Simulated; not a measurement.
MnN: what changed settings do

The reference input for the program (plane-wave DFT with PAW):

```yaml
crystal:
  lattice:
    - [0.0, 2.068693, 2.068693]
    - [2.068693, 0.0, 2.068693]
    - [2.068693, 2.068693, 0.0]
  atoms:
    - { symbol: Mn, position: [0.0, 0.0, 0.0], spin: 4.0 }
    - { symbol: "N", position: [0.5, 0.5, 0.5] }
basis:
  ecutwfc: 420
kpoints:
  mp_grid: { grid: [6, 6, 6] }
hamiltonian:
  xc: pbe
scf:
  occupations: { method: gaussian, width: 0.1 }
  lower_state_search: "off"
output:
  forces: true
  stress: true
  eigenvalues: true
  populations: true
magnetization:
  spin_polarized: true
```

Command:

```bash
dft run input.yaml --threads 1 --pin off --max-ram 1331MiB --backend cpu --events-out ev --progress --plain --runs-dir out
```

The run converges in 10 SCF iterations on 16 irreducible k-points: pressure -5.34 GPa, no gap, cell moment 2.84 μB.

Settings here are deliberately varied, not converged. Each trial's input is given as a difference from the reference's; energies are extrapolated to zero smearing where there is one, and pressure is positive in compression.

Trial 1:

```diff
 crystal:
   atoms:
-    - { symbol: Mn, position: [0.0, 0.0, 0.0], spin: 4.0 }
+    - { symbol: Mn, position: [0.0, 0.0, 0.0], spin: 2.8 }
 basis:
+  xc_grid: 1
 kpoints:
-  mp_grid: { grid: [6, 6, 6] }
+  mp_grid: { kspacing: 1.4 }
 hamiltonian:
-  xc: pbe
+  xc: tpss
 scf:
+  max_iter: 60
```

The program refuses the input:

```text
Error: YAML parse error: error: line 15 column 7: hamiltonian.xc: unknown variant `tpss`, expected one of `lda`, `lda-pw`, `pw92`, `pbe`, `pbesol`, `rpbe`, `revpbe`, `blyp`, `pbe0`, `revpbe0`, `b3lyp`, `b3lyp5`, `hse06`, `wpbeh`, `hiss`, `lc_wpbe`, `cam_b3lyp`, `hf`, `r2scan` …
```

Next try, with these keys changed back:

```diff
 hamiltonian:
-  xc: tpss
+  xc: pbe
```

The run converges in 15 SCF iterations on 3 irreducible k-points: energy 139 meV per atom above the reference, pressure 0.72 GPa, no gap, cell moment 3.25 μB.

Trial 2:

```diff
 crystal:
   atoms:
-    - { symbol: Mn, position: [0.0, 0.0, 0.0], spin: 4.0 }
+    - { symbol: Mn, position: [0.0, 0.0, 0.0], spin: 2.8 }
 scf:
-  occupations: { method: gaussian, width: 0.1 }
+  occupations: { method: cold, width: 0.018 }
+  n_extra_bands: 0
+  max_iter: 76
```

The program refuses the input:

```text
Error: inconsistent input (scf.n_extra_bands): n_bands = 10 cannot host the net starting moment |Σ_I m_I| = 2.8000 μB: with N_el = 20 the majority spin channel must hold (N_el + |M|)/2 = 11.4000 electrons at no more than one per band — at least 12 bands (10 bands cap the reachable moment at 2·n_bands − N_el = 0.0000 μB) …
```

Next try, with these keys changed back:

```diff
 scf:
-  n_extra_bands: 0
```

The run converges in 12 SCF iterations on 16 irreducible k-points: energy 0.28 meV per atom below the reference, pressure -5.84 GPa, no gap, cell moment 2.82 μB. It warns that the state wasn't tested for a lower one.

Trial 3:

```diff
 crystal:
   atoms:
-    - { symbol: Mn, position: [0.0, 0.0, 0.0], spin: 4.0 }
+    - { symbol: Mn, position: [0.0, 0.0, 0.0], spin: 2.8 }
 kpoints:
-  mp_grid: { grid: [6, 6, 6] }
+  mp_grid: { grid: [6, 1, 3] }
 scf:
+  max_iter: 80
+  convergence: { dr2_threshold: "1e-11 eV" }
 output:
+  efg: {}
+relax:
+  adjacent_minimum: "off"
+  f_tol: 0.005
+  max_steps: 10
```

The relaxation ends after 1 step and 18 SCF iterations, 0.00 meV per atom in free energy under its start, at 8.85 Å³/atom: energy 341 meV per atom above the reference, pressure -10.63 GPa, no gap, cell moment 2.45 μB. It warns that the mesh lowers the symmetry.

Trial 4:

```diff
 crystal:
   atoms:
-    - { symbol: Mn, position: [0.0, 0.0, 0.0], spin: 4.0 }
+    - { symbol: Mn, position: [0.0, 0.0, 0.0], spin: 2.8 }
 kpoints:
-  mp_grid: { grid: [6, 6, 6] }
+  mp_grid: { grid: [2, 2, 2], shift: [0.25, 0.25, 0.25] }
 hamiltonian:
-  xc: pbe
+  xc: pw92
+  dispersion: d3bj
 output:
+  dos: {}
```

The run converges in 13 SCF iterations on 4 irreducible k-points: pressure -30.12 GPa, no gap, cell moment 2.79 μB. It warns that the dispersion damping is borrowed from another functional; that the mesh lowers the symmetry.

Trial 5:

```diff
 crystal:
   atoms:
-    - { symbol: Mn, position: [0.0, 0.0, 0.0], spin: 4.0 }
+    - { symbol: Mn, position: [0.0, 0.0, 0.0], spin: 2.8 }
 scf:
-  occupations: { method: gaussian, width: 0.1 }
+  occupations: { method: fermi_dirac, width: "600 K" }
```

The run converges in 14 SCF iterations on 16 irreducible k-points: energy 0.07 meV per atom above the reference, pressure -5.12 GPa, no gap, cell moment 2.85 μB.

Trial 6:

```diff
 crystal:
   atoms:
-    - { symbol: Mn, position: [0.0, 0.0, 0.0], spin: 4.0 }
+    - { symbol: Mn, position: [0.0, 0.0, 0.0], spin: 2.8 }
 kpoints:
-  mp_grid: { grid: [6, 6, 6] }
+  mp_grid: { grid: [1, 4, 3], shift: [0, 0, 0.5] }
 scf:
-  occupations: { method: gaussian, width: 0.1 }
+  occupations: { method: tetrahedron }
```

The run converges in 15 SCF iterations on 7 irreducible k-points: energy 372 meV per atom above the reference, pressure -9.29 GPa, no gap, cell moment 2.50 μB. It warns that the printed bands weren't solved further after the SCF; that the state wasn't tested for a lower one; that the mesh lowers the symmetry; that forces and stress under tetrahedra may miss the energy's slope.

Trial 7:

```diff
 crystal:
   atoms:
-    - { symbol: Mn, position: [0.0, 0.0, 0.0], spin: 4.0 }
+    - { symbol: Mn, position: [0.0, 0.0, 0.0], spin: 2.8 }
 hamiltonian:
-  xc: pbe
+  xc: lda
 scf:
-  occupations: { method: gaussian, width: 0.1 }
+  occupations: { method: cold, width: 0.21 }
+  max_iter: 100
```

The run converges in 12 SCF iterations on 16 irreducible k-points: pressure -24.34 GPa, no gap, cell moment 2.78 μB. It warns that the state wasn't tested for a lower one.

Trial 8 (volume scaled):

```diff
 crystal:
   lattice:
-    - [0.0, 2.068693, 2.068693]
-    - [2.068693, 0.0, 2.068693]
-    - [2.068693, 2.068693, 0.0]
+    - [0.0, 1.9816441517, 1.9816441517]
+    - [1.9816441517, 0.0, 1.9816441517]
+    - [1.9816441517, 1.9816441517, 0.0]
   atoms:
-    - { symbol: Mn, position: [0.0, 0.0, 0.0], spin: 4.0 }
+    - { symbol: Mn, position: [0.0, 0.0, 0.0], spin: 2.8 }
 scf:
-  occupations: { method: gaussian, width: 0.1 }
+  occupations: { method: fermi_dirac, width: "600 K" }
+  convergence: { dr2_threshold: "1e-12 eV" }
```

The run converges in 31 SCF iterations on 16 irreducible k-points: energy 81.0 meV per atom above the reference, pressure 30.50 GPa, no gap, cell moment 2.41 μB.

Trial 9:

```diff
 crystal:
   atoms:
-    - { symbol: Mn, position: [0.0, 0.0, 0.0], spin: 4.0 }
+    - { symbol: Mn, position: [0.0, 0.0, 0.0], spin: 2.8 }
 kpoints:
+  band_path: { path: [[0, 0, 0], [0.5, 0, 0], [0.5, 0.5, 0.5]], npoints: 4 }
 scf:
-  occupations: { method: gaussian, width: 0.1 }
+  occupations: { method: tetrahedron_uncorrected }
```

The run converges in 14 SCF iterations on 16 irreducible k-points: energy 72.0 meV per atom above the reference, pressure -3.85 GPa, no gap, cell moment 2.88 μB. It warns that the printed bands weren't solved further after the SCF.

Trial 10:

```diff
 crystal:
   atoms:
-    - { symbol: Mn, position: [0.0, 0.0, 0.0], spin: 4.0 }
+    - { symbol: Mn, position: [0.0, 0.0, 0.0] }
 kpoints:
-  mp_grid: { grid: [6, 6, 6] }
+  mp_grid: { grid: [2, 2, 2] }
 scf:
-  occupations: { method: gaussian, width: 0.1 }
-  lower_state_search: "off"
+  occupations: { method: cold, width: 0.42 }
+  n_extra_bands: 30
+  algorithm: direct_min
+  max_iter: 51
 output:
-  populations: true
 magnetization:
+  initial_magnetization: 5.0
+  spin_locking: { lock_magnetization: hard }
```

The run converges in 10 SCF iterations on 3 irreducible k-points: energy 1.53 eV per atom above the reference, pressure 65.65 GPa, no gap, cell moment 5.00 μB. It warns that the state wasn't tested for a lower one; that the SCF threshold is loose for the stress.

Trial 11:

```diff
 crystal:
   atoms:
-    - { symbol: Mn, position: [0.0, 0.0, 0.0], spin: 4.0 }
+    - { symbol: Mn, position: [0.0, 0.0, 0.0], spin: 2.8 }
 scf:
-  occupations: { method: gaussian, width: 0.1 }
+  occupations: { method: gaussian, width: 0.002 }
```

The run converges in 13 SCF iterations on 16 irreducible k-points: energy 0.26 meV per atom below the reference, pressure -5.84 GPa, no gap, cell moment 2.82 μB.

Trial 12:

```diff
 crystal:
   atoms:
-    - { symbol: Mn, position: [0.0, 0.0, 0.0], spin: 4.0 }
+    - { symbol: Mn, position: [0.0, 0.0, 0.0], spin: 2.8 }
 basis:
-  ecutwfc: 420
+  ecutwfc: 250
```

The run converges in 12 SCF iterations on 16 irreducible k-points: energy 1.24 eV per atom above the reference, pressure -9.11 GPa (unreliable at so low a cutoff), no gap, cell moment 2.94 μB. It warns that the cutoff lies under the recommended one, 420 eV for these potentials.

Wall-clock times with 2 atoms in the input, where recorded: LDA+D3(BJ) single point, 4.6 s; PBE single point (10 runs), 3.6 to 9.7 s each; LDA single point, 6.8 s; PBE relaxation, 10 s. They ran on one thread (processor not recorded). Each time covers all that its run computed. The program was a development build.
